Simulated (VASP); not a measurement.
InRh: single point with PBEsol

The system is InRh.

```
CELL_PARAMETERS angstrom
3.19600 0.00000 0.00000
0.00000 3.19600 0.00000
0.00000 0.00000 3.19600
ATOMIC_POSITIONS crystal
In 0.50000 0.50000 0.50000
Rh 0.00000 0.00000 0.00000
```

| Quantity | Value |
| --- | --- |
| Program | VASP 6.6.1 |
| Task | single point |
| Functional | PBEsol |
| Potentials or basis | VASP PAW PBE potentials, release 64 (In_d, Rh_pv) |
| Cutoff | 900 eV |
| k mesh | 12 × 12 × 12 |
| Occupations | fermi-dirac, width 0.05 eV |
| Spin | no spin polarisation |

```yaml
Pressure: -0.9 GPa
Band_gap_on_the_k_mesh: none (metal or under the smearing width)
```

Levels at points of the mesh, in eV from the Fermi level:
```csv
k point,band 12,band 13,band 14,band 15,band 16,band 17
"(0.00, 0.00, 0.00)",-1.23,-1.23,-1.23,4.55,4.55,4.55
"(0.50, 0.00, 0.00)",-2.64,-2.64,-1.35,0.03,10.15,10.77
"(0.50, 0.50, 0.00)",-2.37,-1.79,-1.79,-0.53,2.92,3.61
"(0.50, 0.50, 0.50)",-0.47,-0.47,0.25,4.27,4.27,4.27
```

It took 59 s on 1 thread of Intel(R) Xeon(R) Platinum 8488C (Sapphire Rapids), on a shared host, peak memory 0.27 GiB.

Caveat: the PAW data sets were made with another functional, which shifts forces and pressure a little.
